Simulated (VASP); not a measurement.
Set up this calculation in VASP 6.6.1, as the native input.

```
Task                   : single point
Functional             : PBE
Potentials or basis    : VASP PAW PBE potentials, release 64 (Hg, Se)
Cutoff                 : 520 eV
k mesh                 : 6 × 6 × 4
Occupations            : gaussian, width 0.1 eV
Spin                   : no spin polarisation
Dipole correction      : no
Further INCAR settings : ALGO = Fast; EDIFF = 1e-06; NBANDS = 26
```

The structure of HgSe lies in POSCAR:

```
HgSe
1.0
    4.2922155102      0.0000000000      0.0000000000
   -2.1461077551      3.7171676704      0.0000000000
    0.0000000000      0.0000000000      6.9309603794
Hg Se
2 2
Direct
    0.6666666700      0.3333333300      0.4983122400
    0.3333333300      0.6666666700      0.9983122400
    0.6666666700      0.3333333300      0.8766877600
    0.3333333300      0.6666666700      0.3766877600
```

Measurements of this composition are mostly on another form, of space group No. 216.

The cell isn't the ideal one: Mg replaced by Hg, lengths x 0.979, strained and moved within the space group.

These files were run (other wordings do the same):

INCAR

```
SYSTEM = HgSe
PREC = Accurate
ENCUT = 520
EDIFF = 1E-6
ISMEAR = 0
SIGMA = 0.1
LREAL = .False.
LASPH = .True.
NELM = 60
ALGO = Fast
ISIF = 2
LWAVE = .False.
LCHARG = .False.
GGA = PE
NBANDS = 26
```

KPOINTS

```
regular mesh
0
Gamma
  6 6 4
  0 0 0
```

Potentials or basis: VASP PAW PBE potentials, release 64 (Hg, Se).

Launch:

```bash
$ cat potpaw_PBE.64/Hg/POTCAR potpaw_PBE.64/Se/POTCAR > POTCAR
$ mpirun -np 1 vasp_std > vasp.out
```

Results of the run:

- Pressure: 6.1 GPa
- Largest force: 0.009 eV/Å
- Band gap on the k mesh: none (metal or under the smearing width)

It took 75 s on 1 thread of Intel(R) Xeon(R) Platinum 8375C CPU @ 2.90GHz (Ice Lake) (shared host), peak memory 0.25 GiB.
